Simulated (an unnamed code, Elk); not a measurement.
**BeSe: how strain makes field gradients**

```xyz
2
Lattice="0.0000 2.5350 2.5350 2.5350 0.0000 2.5350 2.5350 2.5350 0.0000" Properties=species:S:1:pos:R:3 pbc="T T T"
Be    0.0000    0.0000    0.0000
Se    3.8025    3.8025    3.8025
```

Atoms are numbered in the order listed.

The geometry is COD entry 9008837, unchecked; take it as a test cell. It differs from other determinations.

The calculation used Elk 11.2.3 with local patches, DFT, PBE, all-electron APW+lo, Dirac cores, scalar-relativistic bands.

Settings: a Γ-centred 8×8×8 k mesh, Fermi–Dirac smearing of 0.0136 eV, R·Kmax = 8 on the mean sphere radius, lmax = 10, no spin polarisation; the unnamed code's LAPW agrees with Elk's plain run of this crystal within 0.15 eV in the gap (where the two part, Elk's levels and gaps are left out).

The strain is applied along the Cartesian axes of the cell as listed (the other components stay zero). Fractional coordinates are held (clamped ions).

The columns are Cartesian components of the electric field gradient at the nuclei, in 10²¹ V/m².

Only quantities that a quadratic follows smoothly over the whole series are listed; rougher ones are left out.

| εzz | Vzz at Se2 |
| --- | --- |
| -0.0300 | -1.21 |
| -0.0200 | -0.82 |
| 0.0000 | 0.00 |
| 0.0200 | 0.85 |
| 0.0300 | 1.28 |

(1) Fit the series and give the gradient–strain slopes.

(2) One run, at εzz = -0.0100, is withheld. Predict its row.

Results:

(1) Least-squares fits y = p0 + p1 x + p2 x² to the rows give Vzz at Se2: p1 = 41.6, p2 = 39. The slopes p1 are in 10²¹ V/m² per unit strain, for clamped ions.

(2) The fits give -0.41; the run gave -0.41.

Wall-clock times with 2 atoms in the input: unnamed code, 12 s, on one thread of Intel Xeon 6975P-C (Granite Rapids) or Intel Xeon Platinum 8488C (Sapphire Rapids), where recorded. The times give a sense of scale. Some hosts were shared, so the times are rough. The unnamed code was a development build.
